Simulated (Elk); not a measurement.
# SnTe (F-43m) in Elk: single point with PBE

Aim: the single point of SnTe with PBE.

Program: Elk 11.2.3 (patched build). These are calculated values, not measurements. Logs are shortened: lines on timing, memory, paths and dates and some standing lists are left out, and cuts for length are marked.

### Step 1. Starting point

The structure is cubic, space group F-43m (No. 216). The conventional cell has a = 7.222 Å, b = 7.222 Å, c = 7.222 Å, α = 90.00°, β = 90.00°, γ = 90.00°. Te (site symmetry -43m) is surrounded by 4 Sn at 3.13 Å. Around Sn (site symmetry -43m) lie 4 Te at 3.13 Å.

Measurements of this composition are mostly on another form, of space group No. 225.

### Step 2. Single point, PBE

elk.in

```
tasks
  0

xctype
  20

rgkmax
  8.0

gmaxvr
  14.0

lmaxapw
  9

lmaxo
  8

nrmtscf
  1.5

nempty
  8

epspot
  1e-06

epsengy
  1e-05

maxscl
  120

stype
  3

swidth
  0.001837466

tforce
  .true.

sppath
  './'

avec
  0.00000000000 6.82407693604 6.82407693604
  6.82407693604 0.00000000000 6.82407693604
  6.82407693604 6.82407693604 0.00000000000

atoms
  2
  'Te.in'
  1
  0.2500000000 0.2500000000 0.2500000000   0.000 0.000 0.000
  'Sn.in'
  1
  0.0000000000 0.0000000000 0.0000000000   0.000 0.000 0.000

ngridk
  7 7 7
```

Te.in

```
 'Te'                                       : spsymb
 'tellurium'                                : spname
  -52.0000                                  : spzn
   232600.5708                              : spmass
  0.277350E-06    2.6000    40.9670    600    : rminsp, rmt, rmaxsp, nrmt
  17                                        : nstsp
   1   0   1   2.00000  T                   : nsp, lsp, ksp, occsp, spcore
   2   0   1   2.00000  T
   2   1   1   2.00000  T
   2   1   2   4.00000  T
   3   0   1   2.00000  T
   3   1   1   2.00000  T
   3   1   2   4.00000  T
   3   2   2   4.00000  T
   3   2   3   6.00000  T
   4   0   1   2.00000  T
   4   1   1   2.00000  T
   4   1   2   4.00000  T
   4   2   2   4.00000  F
   4   2   3   6.00000  F
   5   0   1   2.00000  F
   5   1   1   2.00000  F
   5   1   2   2.00000  F
   1                                        : apword
    0.1500   0  F                           : apwe0, apwdm, apwve
   0                                        : nlx
   5                                        : nlorb
   0   2                                    : lorbl, lorbord
    0.1500   0  F                           : lorbe0, lorbdm, lorbve
    0.1500   1  F
   1   2                                    : lorbl, lorbord
    0.1500   0  F                           : lorbe0, lorbdm, lorbve
    0.1500   1  F
   2   2                                    : lorbl, lorbord
    0.1500   0  F                           : lorbe0, lorbdm, lorbve
    0.1500   1  F
   2   2                                    : lorbl, lorbord
    0.1500   0  F                           : lorbe0, lorbdm, lorbve
   -1.5022   0  T
   0   2                                    : lorbl, lorbord
    0.1500   0  F                           : lorbe0, lorbdm, lorbve
   -0.5594   0  T
```

Sn.in

```
 'Sn'                                       : spsymb
 'tin'                                      : spname
  -50.0000                                  : spzn
   216395.0922                              : spmass
  0.282843E-06    2.6000    49.2770    600    : rminsp, rmt, rmaxsp, nrmt
  17                                        : nstsp
   1   0   1   2.00000  T                   : nsp, lsp, ksp, occsp, spcore
   2   0   1   2.00000  T
   2   1   1   2.00000  T
   2   1   2   4.00000  T
   3   0   1   2.00000  T
   3   1   1   2.00000  T
   3   1   2   4.00000  T
   3   2   2   4.00000  T
   3   2   3   6.00000  T
   4   0   1   2.00000  T
   4   1   1   2.00000  F
   4   1   2   4.00000  F
   4   2   2   4.00000  F
   4   2   3   6.00000  F
   5   0   1   2.00000  F
   5   1   1   1.00000  F
   5   1   2   1.00000  F
   1                                        : apword
    0.1500   0  F                           : apwe0, apwdm, apwve
   0                                        : nlx
   5                                        : nlorb
   0   2                                    : lorbl, lorbord
    0.1500   0  F                           : lorbe0, lorbdm, lorbve
    0.1500   1  F
   1   2                                    : lorbl, lorbord
    0.1500   0  F                           : lorbe0, lorbdm, lorbve
    0.1500   1  F
   2   2                                    : lorbl, lorbord
    0.1500   0  F                           : lorbe0, lorbdm, lorbve
    0.1500   1  F
   1   2                                    : lorbl, lorbord
    0.1500   0  F                           : lorbe0, lorbdm, lorbve
   -3.1993   0  T
   2   2                                    : lorbl, lorbord
    0.1500   0  F                           : lorbe0, lorbdm, lorbve
   -0.9327   0  T
```

Potentials or basis: APW+lo.

The run is started by

```bash
$ OMP_NUM_THREADS=2 elk
```

INFO.OUT:

```text
┌─────────────────────────┐
│ Elk code version 11.2.3 │
└─────────────────────────┘

All units are atomic (Hartree, Bohr, etc.)

┌─────────────────────────────────────────────────┐
│ Ground-state run starting from atomic densities │
└─────────────────────────────────────────────────┘

Lattice vectors :
   0.000000000       6.824076936       6.824076936
   6.824076936       0.000000000       6.824076936
   6.824076936       6.824076936       0.000000000

Reciprocal lattice vectors :
 -0.4603688796      0.4603688796      0.4603688796
  0.4603688796     -0.4603688796      0.4603688796
  0.4603688796      0.4603688796     -0.4603688796

Unit cell volume      :    635.5675848
Brillouin zone volume :   0.3902814105

Muffin-tin inner radius fraction :   0.1000000000E-01

Nuclei treated as point charges

Species : 1 (Te)
 parameters loaded from : Te.in
 name : tellurium
 nuclear charge    :   -52.00000000
 electronic charge :    52.00000000
 atomic mass :    232600.5708
 muffin-tin radius :    2.600000000
 number of radial points in muffin-tin :    897
 inner part over the whole radius :   0.9944717976E-02
 number on inner part of muffin-tin    :    646
 approximate nuclear radius :   0.8944870508E-04
 number of mesh points to nuclear radius :    338
 atomic positions (lattice), magnetic fields (Cartesian) :
  1 :   0.00000000  0.00000000  0.00000000    0.00000000  0.00000000  0.00000000

Species : 2 (Sn)
 parameters loaded from : Sn.in
 name : tin
 nuclear charge    :   -50.00000000
 electronic charge :    50.00000000
 atomic mass :    216395.0922
 muffin-tin radius :    2.600000000
 number of radial points in muffin-tin :    897
 inner part over the whole radius :   0.9999503718E-02
 number on inner part of muffin-tin    :    646
 approximate nuclear radius :   0.8828114845E-04
 number of mesh points to nuclear radius :    336
 atomic positions (lattice), magnetic fields (Cartesian) :
  1 :   0.75000000  0.75000000  0.75000000    0.00000000  0.00000000  0.00000000

Total number of atoms per unit cell :    2
Total muffin-tin volume :    147.2443533
 ratio of muffin-tin to unit cell volume :   0.2316737933

Spin treatment :
 spin-unpolarised

Number of Bravais lattice symmetries :   48
Number of crystal symmetries         :   24
Crystal has no inversion symmetry
Complex Hermitian eigensolver will be used

k-point grid :      7     7     7
[... 91 lines left out ...]
  species : 2 (Sn)
   atom 1                    :    47.83816316     (  0.6527548080E-04)
 total in muffin-tins        :    97.88308831
 total calculated charge     :    101.9995856
 total charge                :    102.0000000
 error                       :   0.4143581075E-03

┌─────────────────┐
│ Loop number : 2 │
└─────────────────┘

Energies :
 Fermi                       :     0.14206852398117E-01
 sum of occupied eigenvalues :     -7880.7883068009
 electron kinetic            :      13692.500216346
 core electron kinetic       :      13288.703008239
 Coulomb                     :     -26327.748407024
 Coulomb potential           :     -21120.419162179
 nuclear-nuclear             :     -1026.8674262012
 electron-nuclear            :     -29496.276575391
 Madelung                    :     -15767.538825935
 xc potential                :     -452.86936096810
 exchange                    :     -335.97923338070
 correlation                 :     -5.4814236865951
 electron entropic           :    -0.99088150900567E-05
 total energy                :     -12976.708857654
[... 9 lines left out ...]
Charges :
 core                        :    66.00000000
 valence                     :    36.00000000
 interstitial                :    4.117668555
 muffin-tins (core leakage)
  species : 1 (Te)
   atom 1                    :    50.04184054     (  0.4004159117E-03)
  species : 2 (Sn)
   atom 1                    :    47.84049091     (  0.6525208562E-04)
 total in muffin-tins        :    97.88233144
 total calculated charge     :    101.9995855
 total charge                :    102.0000000
 error                       :   0.4144678152E-03

RMS change in Kohn-Sham potential (target) :   0.9705300005E-01 (  0.1000000000E-05)
Absolute change in total energy (target)   :   0.2695866384     (  0.1000000000E-04)

[... 13 loops left out; their totals and residuals stand in TOTENERGY.OUT and RMSDVS.OUT ...]

┌──────────────────┐
│ Loop number : 16 │
└──────────────────┘

Energies :
 Fermi                       :     0.97220722593271E-01
 sum of occupied eigenvalues :     -7872.5453157086
 electron kinetic            :      13692.823678139
 core electron kinetic       :      13288.273357350
 Coulomb                     :     -26327.361137719
 Coulomb potential           :     -21119.709225885
 nuclear-nuclear             :     -1026.8674262012
 electron-nuclear            :     -29495.959839642
 Madelung                    :     -15767.506524777
 xc potential                :     -445.65976796286
 exchange                    :     -335.97600577908
 correlation                 :     -5.4811847036846
 electron entropic           :    -0.42980666062502E-04
 total energy                :     -12975.994693044
[... 9 lines left out ...]
Charges :
 core                        :    66.00000000
 valence                     :    36.00000000
 interstitial                :    4.119714969
 muffin-tins (core leakage)
  species : 1 (Te)
   atom 1                    :    49.92576404     (  0.3974587953E-03)
  species : 2 (Sn)
   atom 1                    :    47.95452100     (  0.6431992827E-04)
 total in muffin-tins        :    97.88028503
 total calculated charge     :    101.9995811
 total charge                :    102.0000000
 error                       :   0.4188798951E-03

RMS change in Kohn-Sham potential (target) :   0.3026901308E-07 (  0.1000000000E-05)
Absolute change in total energy (target)   :   0.2633016265E-05 (  0.1000000000E-04)

Convergence targets achieved

┌──────────────────┐
│ Loop number : 17 │
└──────────────────┘

Energies :
 Fermi                       :     0.97220724774607E-01
 sum of occupied eigenvalues :     -7872.5453153757
 electron kinetic            :      13692.823678789
 core electron kinetic       :      13288.273357817
 Coulomb                     :     -26327.361138246
 Coulomb potential           :     -21119.709226588
 nuclear-nuclear             :     -1026.8674262012
 electron-nuclear            :     -29495.959840031
 Madelung                    :     -15767.506524952
 xc potential                :     -445.65976757603
 exchange                    :     -335.97600578193
 correlation                 :     -5.4811847038030
 electron entropic           :    -0.42980660704477E-04
 total energy                :     -12975.994692924
[... 9 lines left out ...]
Charges :
 core                        :    66.00000000
 valence                     :    36.00000000
 interstitial                :    4.119715001
 muffin-tins (core leakage)
  species : 1 (Te)
   atom 1                    :    49.92576403     (  0.3974588043E-03)
  species : 2 (Sn)
   atom 1                    :    47.95452096     (  0.6431992846E-04)
 total in muffin-tins        :    97.88028500
 total calculated charge     :    101.9995811
 total charge                :    102.0000000
 error                       :   0.4188799054E-03

┌──────────────────────────────┐
│ Self-consistent loop stopped │
└──────────────────────────────┘

Warning : core states of species 1 leak from the muffin-tin :   0.3974588043E-03

Wrote STATE.OUT

Warning : forces can be off the total's slope at a low rgkmax or by a GGA

Forces :
 species :    1 (Te)
  atom :    1
   Hellmann-Feynman          :    -0.00000000    0.00000000    0.00000000
   IBS                       :     0.00000000   -0.00000000   -0.00000000
   total force               :    -0.00000000    0.00000000   -0.00000000
   total magnitude           :     0.00000000
 species :    2 (Sn)
  atom :    1
   Hellmann-Feynman          :     0.00000000    0.00000000   -0.00000000
   IBS                       :    -0.00000000   -0.00000000    0.00000000
   total force               :     0.00000000   -0.00000000    0.00000000
   total magnitude           :     0.00000000
```

Wall time 31 s (2 threads of Arm Neoverse V1, shared host); peak memory 0.13 GiB.

Results:

| Property | Result |
| --- | --- |
| Free energy | -353094.8035 eV |
| Band gap on the k mesh | 0.33 eV, indirect (least direct gap 0.82 eV) |

Levels at points of the mesh, in eV from the valence-band top:
```
           k point  band 16  band 17  band 18  band 19  band 20  band 21
(0.00, 0.00, 0.00)    -1.75    -1.75    -1.75     1.19     1.19     1.19
```

Caveat: spin-orbit coupling is left out, which moves the levels of the heavy elements; an odd mesh through Γ misses points on the zone boundary, where band edges often lie; some core charge leaks from the spheres.
